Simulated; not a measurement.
EuMn2P2:

```
Eu Mn P
1.0
     4.14300    0.00000    0.00000
    -2.07150    3.58794    0.00000
     0.00000    0.00000    7.03400
Eu Mn P
1 2 2
Cartesian
  0.0000 0.0000 0.0000
  2.0715 1.1960 2.6729
  0.0000 2.3920 4.3611
  2.0715 1.1960 5.2052
  0.0000 2.3920 1.8288
```

Base run:

| Property | Result |
| --- | --- |
| Program | unnamed code |
| Functional | PBEsol |
| Potentials or basis | built-in PAW |
| Cutoff | 420 eV |
| Density cutoff | 1680 eV |
| k mesh | 8 × 8 × 4 |
| Occupations | fermi-dirac, width 0.05 eV |
| Spin | collinear spin, ferromagnetic start |
| Starting moments | [7.0, 4.0, 4.0, 0.0, 0.0] μB |
| Hubbard terms | Eu f U = 4 eV, Mn d U = 4 eV |

Its results: band gap on the k mesh none (metal or under the smearing width); pressure 1.8 GPa; net moment 16.75 μB per cell; site moments Eu +6.88; Mn +4.31; P -0.03 μB; largest force 0.563 eV/Å.

The run is repeated on the same cell with these changes: hubbard terms from Eu f U = 4 eV, Mn d U = 4 eV to Eu f U = 1 eV, Mn d U = 1 eV. What comes out?

Band gap on the k mesh none (metal or under the smearing width); pressure -5.0 GPa; net moment 15.71 μB per cell; site moments Eu +6.74; Mn +3.95; P -0.03 μB; largest force 0.327 eV/Å.

Caveats: the magnetic or orbital state may not be the lowest; spin-orbit coupling is left out, which moves the levels of the heavy elements; only a ferromagnetic start was run, and an antiferromagnetic order may lie lower in energy; the PAW data sets come from PBE, with cores solved anew for the run's functional, which leaves a small shift of forces and pressure.

Not every run made on this cell is shown here.

Of two timed runs behind this (PBEsol+U band structure; inputs of 5 atoms), the shorter took 17 s of wall time and the longer 19 s, on 2 threads of Intel Xeon 6975P-C (Granite Rapids). Launch command: `dft run input.yaml --threads 2 --pin off --max-ram 5632MiB --backend cpu --events-out ev --progress --plain --runs-dir out`. The hosts were shared, and the program was a development build.
